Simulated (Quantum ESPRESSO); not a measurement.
# LiHg under changes of volume

One of the cells (17.757 Å³/atom); the others are scaled copies at fixed shape and fractional positions:

```
Hg Li
1.0
     3.28700    0.00000    0.00000
     0.00000    3.28700    0.00000
     0.00000    0.00000    3.28700
Hg Li
1 1
Direct
  0.50000 0.50000 0.50000
  0.00000 0.00000 0.00000
```

```yaml
Program: Quantum ESPRESSO 7.5
Functional: BLYP
Potentials_or_basis: PseudoDojo 0.4.1 SR PBE standard
Cutoff: 1007 eV
Density_cutoff: 4027 eV
k_mesh: 8 × 8 × 8
Occupations: fermi-dirac, width 0.05 eV
Spin: no spin polarisation
```

```tsv
volume (Å³/atom)	energy over the lowest point (meV/atom)	pressure (GPa)
16.692	70.53	8.4
17.047	?	?
17.402	38.01	6.1
17.757	25.46	5.1
18.112	15.08	4.2
18.467	6.66	3.3
18.822	0.00	2.6
```

Q: What does the run at 17.047 Å³/atom give?

A: Energy over the lowest point 52.98 meV/atom; pressure 7.2 GPa.

Worked out: A Birch-Murnaghan fit of order 3 (a polynomial in V^(-2/3)) to the other rows has no minimum within the range. It gives 52.94 meV/atom at 17.047 Å³/atom, against the run's 52.98, and -dE/dV = 7.3 GPa, against 7.2.

Energies are extrapolated to zero smearing.

Caveats: the potentials were made for another functional, which shifts forces and pressure.

Cost: 7 timed runs behind this (BLYP single point; inputs of 2 atoms) took 20 to 21 s of wall time each (median 20 s), on one thread of Arm Neoverse V1. Launch command: `OMP_NUM_THREADS=1 pw.x -in pw.in > pw.out`. The hosts were shared with other jobs.
